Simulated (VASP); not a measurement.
# GaP: GW0, energies updated in G on PBE, bands on a path

GaP, F-43m (no. 216), 2 atoms in the cell. PBE, GW bands on a path; PAW potentials Ga_d_GW, P_GW (PBE set).

GW scheme: evGW0; Iterations: 3; Orbital cutoff (eV): 500; Response cutoff (eV): 160; Empty bands, in units of the plane waves under the response cutoff: 1; Frequency points: 96.

## Input

INCAR.step1:
```
SYSTEM = GaP
ALGO = Normal ; EDIFF = 1E-8
ENCUT = 500 ; GGA = PE
ISMEAR = 0 ; KPAR = 4
LASPH = .TRUE. ; LCHARG = .FALSE.
LREAL = .FALSE. ; LWAVE = .TRUE.
NELM = 150 ; PREC = Accurate
SIGMA = 0.05
```

INCAR.step2, as INCAR.step1 but for:
```
- ALGO = Normal
- NELM = 150
+ ALGO = Exact
+ ISTART = 1
+ LOPTICS = .TRUE.
+ NBANDS = 196
+ NELM = 1
```

INCAR.step3:
```
SYSTEM = GaP
ALGO = EVGW0 ; ENCUT = 500
ENCUTGW = 160 ; GGA = PE
ISMEAR = 0 ; ISTART = 1
KPAR = 4 ; LASPH = .TRUE.
LCHARG = .FALSE. ; LREAL = .FALSE.
LWAVE = .FALSE. ; NBANDS = 196
NBANDSGW = 17 ; NELMGW = 3
NOMEGA = 96 ; OMEGAMAX = 20
PREC = Accurate ; PRECFOCK = Fast
SIGMA = 0.05
```

KPOINTS:
```
k-points
0
Gamma
  6 6 6
```

KPOINTS_OPT:
```
path GXWKGLUWLK,UX
12
line-mode
reciprocal
 0.0000000000  0.0000000000  0.0000000000  G
 0.5000000000  0.0000000000  0.5000000000  X

 0.5000000000  0.0000000000  0.5000000000  X
 0.5000000000  0.2500000000  0.7500000000  W

 0.5000000000  0.2500000000  0.7500000000  W
 0.3750000000  0.3750000000  0.7500000000  K

 0.3750000000  0.3750000000  0.7500000000  K
 0.0000000000  0.0000000000  0.0000000000  G

 0.0000000000  0.0000000000  0.0000000000  G
 0.5000000000  0.5000000000  0.5000000000  L

 0.5000000000  0.5000000000  0.5000000000  L
 0.6250000000  0.2500000000  0.6250000000  U

 0.6250000000  0.2500000000  0.6250000000  U
 0.5000000000  0.2500000000  0.7500000000  W

 0.5000000000  0.2500000000  0.7500000000  W
 0.5000000000  0.5000000000  0.5000000000  L

 0.5000000000  0.5000000000  0.5000000000  L
 0.3750000000  0.3750000000  0.7500000000  K

 0.6250000000  0.2500000000  0.6250000000  U
 0.5000000000  0.0000000000  0.5000000000  X
```

POSCAR:
```
GaP
1.0
    0.0000000000      2.7252500000      2.7252500000
    2.7252500000      0.0000000000      2.7252500000
    2.7252500000      2.7252500000      0.0000000000
Ga P
1 1
Direct
    0.0000000000      0.0000000000      0.0000000000
    0.7500000000      0.7500000000      0.7500000000
```

Commands (each step's output is kept before the next begins):
```
cat potpaw_PBE.64/Ga_d_GW/POTCAR potpaw_PBE.64/P_GW/POTCAR > POTCAR
cp INCAR.step1 INCAR
mpirun -np 4 vasp_std > vasp.out
rm KPOINTS_OPT
cp INCAR.step2 INCAR
mpirun -np 4 vasp_std > vasp.out
cp INCAR.step3 INCAR
mpirun -np 4 vasp_std > vasp.out
```

## Result

- Quasiparticle gap on the path (eV): 2.28
- Starting gap on the path (eV): 1.59
- Direct quasiparticle gap on the path (eV): 2.85
- Direct starting gap on the path (eV): 1.82
- Correction of the gap between the band edges on the mesh (eV): 0.64
- Shift of the valence top (eV): -0.73
- Shift of the conduction bottom (eV): -0.09

Band edges at the points of the path that lie on the mesh, from the valence top (eV):

| point | highest filled, start | highest filled, quasiparticle | lowest empty, start | lowest empty, quasiparticle |
|---|---|---|---|---|
| G | 0.00 | 0.00 | 1.82 | 2.85 |
| X | -2.68 | -2.83 | 1.65 | 2.29 |
| L | -1.12 | -1.19 | 1.67 | 2.59 |

The bands on the path are those of PBE moved by quasiparticle shifts. At path points that lie on the mesh the shifts are the computed ones, and between them they are interpolated.

VASP 6.6.1 took 1012 s on 4 cores (AMD EPYC 7R13 (Zen 3)), a shared host.
